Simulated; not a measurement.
## BAs: moving As off its site

BAs, F-43m, a = 4.809 Å. The program: PBE, PAW, 420 eV, Γ-centred 6×6×6 mesh on 8 atoms, Gaussian smearing 0.05 eV; no spin polarisation.

```
CELL_PARAMETERS angstrom
4.80882 0.00000 0.00000
0.00000 -4.80882 0.00000
0.00000 0.00000 -4.80882
ATOMIC_POSITIONS crystal
B 0.00000 0.00000 0.00000
B 0.50000 0.50000 0.00000
B 0.50000 0.00000 0.50000
B 0.00000 0.50000 0.50000
As 0.75000 0.75000 0.75000
As 0.25000 0.25000 0.75000
As 0.25000 0.75000 0.25000
As 0.75000 0.25000 0.25000
```

Atom 5 (As) moves by x along the unit vector (0.000, 1.000, 0.000), with its periodic images; all else is held. y is the free energy of the cell over the start, F the force along the path summed over the moved atoms. Symmetry makes y even in x.

| x (Å) | y (meV) | F (eV/Å) |
| --- | --- | --- |
| -0.100 | ? | ? |
| -0.060 | 34.2 | 1.14 |
| -0.020 | 3.8 | 0.38 |
| 0.000 | 0.0 | 0.00 |
| 0.030 | 8.6 | -0.57 |
| 0.040 | 15.2 | -0.76 |
| 0.050 | 23.8 | -0.95 |
| 0.070 | 46.6 | -1.33 |
| 0.080 | 60.8 | -1.52 |
| 0.090 | 76.9 | -1.71 |

Task: Fit y = c2 x² + c4 x⁴ to the energies of the other rows, give the force constant, and predict energy and force of the missing row.

Result: Least squares on the rows shown. y = 9522 x² − 3382 x⁴. The force constant is 2 c2 = 19.0 eV/Å² (for all images moving together, not for a lone atom). The force −dy/dx at the missing row is 1.89 eV/Å (computed 1.89). At x = -0.100 the fit asked for gives 94.9 meV. The run gave 94.9 meV, the same to the digits shown.

Run times: 10 of the runs behind this (PBE single point; inputs of 8 atoms) took 3.8 to 13 s of wall time each (median 9.8 s), on one thread of Intel Xeon 6975P-C (Granite Rapids). Launch command: `dft run input.yaml --threads 1 --pin off --max-ram 2560MiB --backend cpu --events-out ev --progress --plain --runs-dir out`. The hosts were shared with other jobs. The program was a development build.
